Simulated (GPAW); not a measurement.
# Ti3AlC2 (P6_3/mmc) in GPAW: band structure with LDA

Aim: the band structure of Ti3AlC2 with LDA.

Everything below comes from runs of GPAW 26.7.0. Logs are shortened: lines on timing, memory, paths and dates and some standing lists are left out, and cuts for length are marked. The log counts tension as positive stress, the text compression.

### Step 1. The structure

It takes space group P6_3/mmc (No. 194, hexagonal). Conventional cell: a = 3.072 Å, b = 3.072 Å, c = 18.730 Å, α = 90.00°, β = 90.00°, γ = 120.00°. Ti (site symmetry 3m) is surrounded by 3 C at 2.09 Å. Ti (site symmetry -3m) has 6 C at 2.21 Å as nearest neighbours. Al (site symmetry -6m2) is surrounded by 6 Ti at 2.88 Å and 6 Al at 3.07 Å. C (site symmetry 3m) has 6 Ti at 2.09 to 2.21 Å as nearest neighbours.

### Step 2. Band structure, LDA

The input, run.py:

```python
from ase import Atoms
from ase.dft.bandgap import bandgap
from ase.io import write
from ase.units import GPa
from gpaw import GPAW, PW

atoms = Atoms(['Ti', 'Ti', 'Ti', 'Ti', 'Ti', 'Ti', 'Al', 'Al', 'C', 'C', 'C', 'C'],
              cell=[[3.072, 0.0, 0.0],
                    [-1.536, 2.6604300404, 0.0],
                    [0.0, 0.0, 18.73]],
              scaled_positions=[[0.6666666667, 0.3333333333, 0.871],
                                [0.3333333333, 0.6666666667, 0.371],
                                [0.6666666667, 0.3333333333, 0.629],
                                [0.3333333333, 0.6666666667, 0.129],
                                [0.0, 0.0, 0.5],
                                [0.0, 0.0, 0.0],
                                [0.0, 0.0, 0.75],
                                [0.0, 0.0, 0.25],
                                [0.6666666667, 0.3333333333, 0.4299],
                                [0.3333333333, 0.6666666667, 0.9299],
                                [0.6666666667, 0.3333333333, 0.0701],
                                [0.3333333333, 0.6666666667, 0.5701]],
              pbc=True)

calc = GPAW(mode=PW(800),
            xc='LDA',
            kpts={'size': (7, 7, 1), 'gamma': True},
            occupations={'name': 'fermi-dirac', 'width': 0.05},
            nbands=84,
            convergence={'density': 1e-05, 'energy': 1e-05},
            maxiter=150,
            txt='gpaw.txt')
atoms.calc = calc
energy = atoms.get_potential_energy()
forces = atoms.get_forces()
stress = atoms.get_stress()
calc.write('gs.gpw')
write('result.traj', atoms)
print(f'Energy: {energy:.6f} eV')
print('Forces (eV/A):')
print(forces.round(4))
print('Stress (GPa):', (stress / GPa).round(3))
print('Fermi level:', round(calc.get_fermi_level(), 4), 'eV')
print(f'Gap: {bandgap(calc)[0]:.4f} eV, direct: {bandgap(calc, direct=True)[0]:.4f} eV')

path = atoms.cell.bandpath('GMKGALHA,LM,KH', npoints=100, eps=1e-4)
bs_calc = calc.fixed_density(kpts=path, symmetry='off', nbands=119,
                             convergence={'bands': 'CBM+6.0', 'eigenstates': 1e-6}, txt='bands.txt')
bs = bs_calc.band_structure()
bs.write('bs.json')
print(f'Gap on the path: {bandgap(bs_calc)[0]:.4f} eV')
```

Potentials or basis: the program's PAW data sets (release 1.2.1) made for this functional, pw.

On the command line:

```
$ OMP_NUM_THREADS=1 python run.py
```

gpaw.txt:

```text
__  _  _
 | _ |_)|_||  |
 |__||  | ||/\| - 26.7.0

Input parameters:
  mode=PW(ecut=800.0),
  convergence={'density': 1e-05, 'energy': 1e-05},
  kpts=MonkhorstPack(size=(7, 7, 1), gamma=True),
  maxiter=150,
  nbands=84,
  occupations=Occupations(name='fermi-dirac', width=0.05),
  xc=XC(name='LDA')

Diagonalizing LCAO Hamiltonian
Converting LCAO to pw mode

         C

            Ti

       Al

            Ti
         C

       Ti
            C
         Ti

       Al
         Ti

            C

       Ti

Atoms  # Å, Bohr magnetons
|    | symbol |         x |        y |         z |    initial magnetic moments |
|----|--------|-----------|----------|-----------|-----------------------------|
|  0 |     Ti |  1.536000 | 0.886810 | 16.313830 | ( 0.0000,  0.0000,  0.0000) |
|  1 |     Ti | -0.000000 | 1.773620 |  6.948830 | ( 0.0000,  0.0000,  0.0000) |
|  2 |     Ti |  1.536000 | 0.886810 | 11.781170 | ( 0.0000,  0.0000,  0.0000) |
|  3 |     Ti | -0.000000 | 1.773620 |  2.416170 | ( 0.0000,  0.0000,  0.0000) |
|  4 |     Ti |  0.000000 | 0.000000 |  9.365000 | ( 0.0000,  0.0000,  0.0000) |
|  5 |     Ti |  0.000000 | 0.000000 |  0.000000 | ( 0.0000,  0.0000,  0.0000) |
|  6 |     Al |  0.000000 | 0.000000 | 14.047500 | ( 0.0000,  0.0000,  0.0000) |
|  7 |     Al |  0.000000 | 0.000000 |  4.682500 | ( 0.0000,  0.0000,  0.0000) |
|  8 |      C |  1.536000 | 0.886810 |  8.052027 | ( 0.0000,  0.0000,  0.0000) |
|  9 |      C | -0.000000 | 1.773620 | 17.417027 | ( 0.0000,  0.0000,  0.0000) |
| 10 |      C |  1.536000 | 0.886810 |  1.312973 | ( 0.0000,  0.0000,  0.0000) |
| 11 |      C | -0.000000 | 1.773620 | 10.677973 | ( 0.0000,  0.0000,  0.0000) |

Unit cell  # Å
| periodic |         x |        y |         z |   lengths |     angles |
|----------|-----------|----------|-----------|-----------|------------|
|      yes |  3.072000 | 0.000000 |  0.000000 |  3.072000 |  90.000000 |
|      yes | -1.536000 | 2.660430 |  0.000000 |  3.072000 |  90.000000 |
|      yes |  0.000000 | 0.000000 | 18.730000 | 18.730000 | 120.000000 |

Number of symmetries: 12
Symmetry operations  # r_c * U_cc + t_c -> r_c
|    | kind |            matrix            |
|----|------|------------------------------|
|  0 |  σ   |  1, 1, 0,  0,-1, 0,  0, 0, 1 |
|  1 |  S6  |  1, 1, 0, -1, 0, 0,  0, 0,-1 |
|  2 |  E   |  1, 0, 0,  0, 1, 0,  0, 0, 1 |
|  3 |  C2  |  1, 0, 0, -1,-1, 0,  0, 0,-1 |
|  4 |  C2  |  0, 1, 0,  1, 0, 0,  0, 0,-1 |
|  5 |  C3  |  0, 1, 0, -1,-1, 0,  0, 0, 1 |
|  6 |  S6  |  0,-1, 0,  1, 1, 0,  0, 0,-1 |
|  7 |  σ   |  0,-1, 0, -1, 0, 0,  0, 0, 1 |
|  8 |  σ   | -1, 0, 0,  1, 1, 0,  0, 0, 1 |
|  9 |  i   | -1, 0, 0,  0,-1, 0,  0, 0,-1 |
| 10 |  C3  | -1,-1, 0,  1, 0, 0,  0, 0, 1 |
| 11 |  C2  | -1,-1, 0,  0, 1, 0,  0, 0,-1 |

BZ-sampling:
  Number of BZ points: 49
  Number of IBZ points: 8

  Monkhorst-Pack size: [7, 7, 1]
  Monkhorst-Pack shift: [0, 0, 0]

K-points  # in reciprocal-cell coordinates
|   |                                coordinates |     weight |
|---|--------------------------------------------|------------|
| 0 | (  0.00000000,   0.00000000,   0.00000000) | 0.02040816 |
| 1 | (  0.14285714,   0.00000000,   0.00000000) | 0.12244898 |
| 2 | (  0.28571429,  -0.14285714,   0.00000000) | 0.12244898 |
| 3 | (  0.28571429,   0.00000000,   0.00000000) | 0.12244898 |
| 4 | (  0.42857143,  -0.14285714,   0.00000000) | 0.24489796 |
| 5 | (  0.42857143,   0.00000000,   0.00000000) | 0.12244898 |
| 6 | (  0.42857143,   0.28571429,   0.00000000) | 0.12244898 |
| 7 | (  0.42857143,   0.42857143,   0.00000000) | 0.12244898 |

Plane wave coefficients: 7899
Cutoff: 800.0 eV

Spin-components: 1 (collinear spins)
Bands:           84
Projectors:      66
Spin-degeneracy: 2
Datatype:        complex128

Parallelization:
  kpt:    1
  domain: 1
  band:   1

Density:
  Valence electrons: 94.0
  Components: 1
  Grid points: [ 21  21 125]
  Charge: 0.0  # |e|

Potential:
  Grid points: [ 21  21 125]

species:
  Ti:
    name:    Titanium
    Z:       22.0
    valence: 12
    core:    10
    charge:  0.0  # [|e|]
    compensation charges:
      type: gauss
      rc: 0.38  # [Å]
      lmax: 2
    cutoffs:
      filter: 2.23  # [Å]
      core: 1.02  # [Å]
    projectors
    | kind |    occ | energy [eV] | rcut [Å] |
    |------|--------|-------------|----------|
    |   3s |  2.000 |     -62.257 |    1.270 |
    |   4s |  2.000 |      -4.593 |    1.270 |
    |   3p |  6.000 |     -38.791 |    1.058 |
    |   4p |  0.000 |      -1.536 |    1.058 |
    |   3d |  2.000 |      -4.463 |    1.058 |
    |    d |        |      22.748 |    1.058 |

    Using partial waves for Ti as LCAO basis

  Al:
    name:    Aluminium
    Z:       13.0
    valence: 3
    core:    10
    charge:  0.0  # [|e|]
    compensation charges:
      type: gauss
      rc: 0.34  # [Å]
      lmax: 2
    cutoffs:
      filter: 1.91  # [Å]
      core: 2.36  # [Å]
    projectors
    | kind |    occ | energy [eV] | rcut [Å] |
    |------|--------|-------------|----------|
    |   3s |  2.000 |      -7.830 |    1.085 |
    |   3p |  1.000 |      -2.783 |    1.085 |
    |    s |        |      19.382 |    1.085 |
    |    p |        |      24.428 |    1.085 |
    |    d |        |       0.000 |    1.085 |

    Using partial waves for Al as LCAO basis

  C:
    name:    Carbon
    Z:       6.0
    valence: 4
    core:    2
    charge:  0.0  # [|e|]
    compensation charges:
      type: gauss
      rc: 0.20  # [Å]
      lmax: 2
    cutoffs:
      filter: 1.14  # [Å]
      core: 1.14  # [Å]
    projectors
    | kind |    occ | energy [eV] | rcut [Å] |
    |------|--------|-------------|----------|
    |   2s |  2.000 |     -13.639 |    0.635 |
    |   2p |  2.000 |      -5.414 |    0.635 |
    |    s |        |      13.573 |    0.635 |
    |    p |        |      21.797 |    0.635 |
    |    d |        |       0.000 |    0.635 |

    Using partial waves for C as LCAO basis

Reference energy: -156275.747122  # eV

eigensolver:
  PPCG
  Converge bands: occupied
  niter=2

density mixing:
  MSR1-Mixer
  Pratt-step length: 0.05
  Maximum mixing coefficient: 0.75
  Old densities: 10
  SVD Regularization: 0.005
  Good broyden scale: 1.0
  Trust region scale: 1.0
  Backstep threshold: 4.0
  History deletion threshold: 6.0
  Fourier metric: weight=20.0, sigma=0.015

occupation numbers:
  Fermi-Dirac:
    width: 0.0500  # eV

poisson solver:
  ecut: 6400.0  # eV

xc functional:
  name: None

convergence criteria:
[... 6 lines left out ...]
|iter     | |      energy | eigst |  dens |
|---------|-|-------------|-------|-------|
|iter:   1| | -114.657814 | +0.24 |       |
|iter:   2| | -110.627100 | -1.24 | -0.90 |
|iter:   3| | -107.010574 | -0.30 | -0.97 |
|iter:   4| | -104.401661 | -1.22 | -1.13 |
|iter:   5| | -103.939205 | -2.12 | -1.45 |
|iter:   6| | -104.280049 | -2.64 | -1.62 |
|iter:   7| | -103.728477 | -2.50 | -1.56 |
|iter:   8| | -103.761883 | -2.91 | -2.02 |
|iter:   9| | -103.736805 | -3.38 | -2.18 |
|iter:  10| | -103.730515 | -3.65 | -2.55 |
|iter:  11| | -103.730677 | -4.68 | -3.17 |
|iter:  12| | -103.730565c| -5.33 | -3.49 |
|iter:  13| | -103.730567c| -6.42 | -4.00 |
|iter:  14| | -103.730578c| -7.08 | -4.27 |
|iter:  15| | -103.730557c| -7.65c| -4.55 |
|iter:  16| | -103.730561c| -8.24c| -5.20c|

Converged in 16 steps
Energy contributions relative to reference atoms: (reference = -156275.747122)

Energy contributions:
  Kinetic:          75.347504
  Coulomb:         -79.536528
  Zero:              0.259900
  External:          0.000000
  Xc:              -99.786964
  Entropy:          -0.028945
  Spinorbit:         0.000000
  ----------------------------
  Free energy:    -103.745033
  Extrapolated:   -103.730561

dipole moment: (-15.159044, -26.256235, -60.080357)  # |e|*Ang

Fermi level: 8.346
Eigenvalues  # (at kpt = [0.000, 0.000, 0.000])
| band index |      eig [eV] | occ [0-2] |
|------------|---------------|-----------|
|          0 |       -47.750 |     2.000 |
|        ... |               |           |
|         36 |         5.769 |     2.000 |
|         37 |         5.769 |     2.000 |
|         38 |         6.642 |     2.000 |
|         39 |         6.947 |     2.000 |
|         40 |         6.947 |     2.000 |
|         41 |         6.952 |     2.000 |
[... 8 lines left out ...]
|         50 |         9.996 |     0.000 |
|         51 |         9.996 |     0.000 |
|        ... |               |           |
|         83 |        19.366 |     0.000 |

No gap
No difference between direct/indirect transitions

Forces  # eV/Ang
|        x |        y |        z |
|----------|----------|----------|
|  0.00000 |  0.00000 |  0.86841 |  # Ti   0
|  0.00000 | -0.00000 |  0.86864 |  # Ti   1
|  0.00000 |  0.00000 | -0.86864 |  # Ti   2
| -0.00000 | -0.00000 | -0.86841 |  # Ti   3
| -0.00000 |  0.00000 |  0.00000 |  # Ti   4
|  0.00000 |  0.00000 |  0.00000 |  # Ti   5
| -0.00000 | -0.00000 |  0.00007 |  # Al   6
|  0.00000 | -0.00000 | -0.00007 |  # Al   7
|  0.00000 |  0.00000 | -0.07079 |  # C    8
| -0.00000 | -0.00000 | -0.07088 |  # C    9
|  0.00000 |  0.00000 |  0.07088 |  # C   10
| -0.00000 | -0.00000 |  0.07079 |  # C   11

Stress tensor  # eV/Ang^3
|        x |        y |        z |
|----------|----------|----------|
| 0.055611 | 0.000000 | 0.000000 |
| 0.000000 | 0.055611 | 0.000000 |
| 0.000000 | 0.000000 | 0.079211 |

# Writing to gs.gpw (mode='')
```

It took 26 min on 1 thread of Arm Neoverse V1, shared host; peak memory 2.3 GiB.

What came out:

```yaml
Free_energy: -103.7450 eV
Pressure: -10.2 GPa
Largest_force: 0.869 eV/Å
Band_gap_along_the_path: none (metal or under the smearing width)
```

Forces in eV/Å, atoms in the order of the input:
```
Ti   0.000  0.000  0.868
Ti   0.000  0.000  0.869
Ti   0.000  0.000 -0.869
Ti   0.000  0.000 -0.868
Ti   0.000  0.000  0.000
Ti   0.000  0.000  0.000
Al   0.000  0.000  0.000
Al   0.000  0.000  0.000
C    0.000  0.000 -0.071
C    0.000  0.000 -0.071
C    0.000  0.000  0.071
C    0.000  0.000  0.071
```

Levels at the corners of the path, in eV from the Fermi level:
```csv
point,band 44,band 45,band 46,band 47,band 48,band 49,band 50,band 51
Γ,-1.04,0.39,0.54,0.67,0.67,0.68,0.68,1.65
M,-1.55,-1.52,-1.50,-0.75,-0.75,1.45,1.68,1.83
K,-1.39,-1.13,-1.13,-0.80,-0.75,0.29,0.29,1.78
Γ,-1.04,0.39,0.54,0.67,0.67,0.68,0.68,1.65
A,-1.32,0.47,0.47,0.67,0.67,0.67,0.67,1.66
L,-1.55,-1.51,-1.51,-0.75,-0.75,1.52,1.52,2.11
H,-1.38,-1.13,-1.13,-0.78,-0.78,0.29,0.29,1.88
A,-1.32,0.47,0.47,0.67,0.67,0.67,0.67,1.66
L,-1.55,-1.51,-1.51,-0.75,-0.75,1.52,1.52,2.11
M,-1.55,-1.52,-1.50,-0.75,-0.75,1.45,1.68,1.83
K,-1.39,-1.13,-1.13,-0.80,-0.75,0.29,0.29,1.78
H,-1.38,-1.13,-1.13,-0.78,-0.78,0.29,0.29,1.88
```
